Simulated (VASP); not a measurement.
# K2Se under changes of volume

One of the cells (38.444 Å³/atom); the others are scaled copies at fixed shape and fractional positions:

```
CELL_PARAMETERS angstrom
0.00000 3.86342 3.86342
3.86342 0.00000 3.86342
3.86342 3.86342 0.00000
ATOMIC_POSITIONS crystal
Se 0.00000 0.00000 0.00000
K 0.75000 0.75000 0.75000
K 0.25000 0.25000 0.25000
```

```yaml
Program: VASP 6.6.1
Functional: PBE
Potentials_or_basis: VASP PAW PBE potentials, release 64 (Se, K_sv)
Cutoff: 520 eV
k_mesh: 6 × 6 × 6
Occupations: fermi-dirac, width 0.05 eV
Spin: no spin polarisation
```

```tsv
volume (Å³/atom)	energy over the lowest point (meV/atom)	pressure (GPa)	gap on the mesh (eV)
35.428	?	?	?
36.182	10.25	1.3	2.24
36.936	5.03	0.9	2.20
38.444	0.09	0.2	2.11
39.197	0.00	-0.1	2.07
39.951	1.30	-0.4	2.03
```

Q: What does the run at 35.428 Å³/atom give?

A: Energy over the lowest point 17.58 meV/atom; pressure 1.8 GPa; gap on the mesh 2.29 eV.

Worked out: A Birch-Murnaghan fit of order 3 (a polynomial in V^(-2/3)) to the other rows has its minimum at 38.86 Å³/atom with B0 = V·E''(V) = 15.9 GPa and B' = 4.4. It gives 17.57 meV/atom at 35.428 Å³/atom, against the run's 17.58, and -dE/dV = 1.8 GPa, against 1.8. A straight line through the other rows of the gap, of slope -2.14 eV per unit of ln V, extrapolates to 2.29 eV, against the run's 2.29.

Energies are extrapolated to zero smearing.

A mesh can miss the band edges. Spin-orbit coupling on Se is left out.

Timing: 6 timed runs behind this (PBE equation of state; inputs of 3 atoms) took 73 to 91 s of wall time each (median 81 s), on one MPI rank of AMD EPYC 7R43 (Zen 3). Launch command: `mpirun -np 1 vasp_std > vasp.out`. The hosts were shared, so the times are rough.
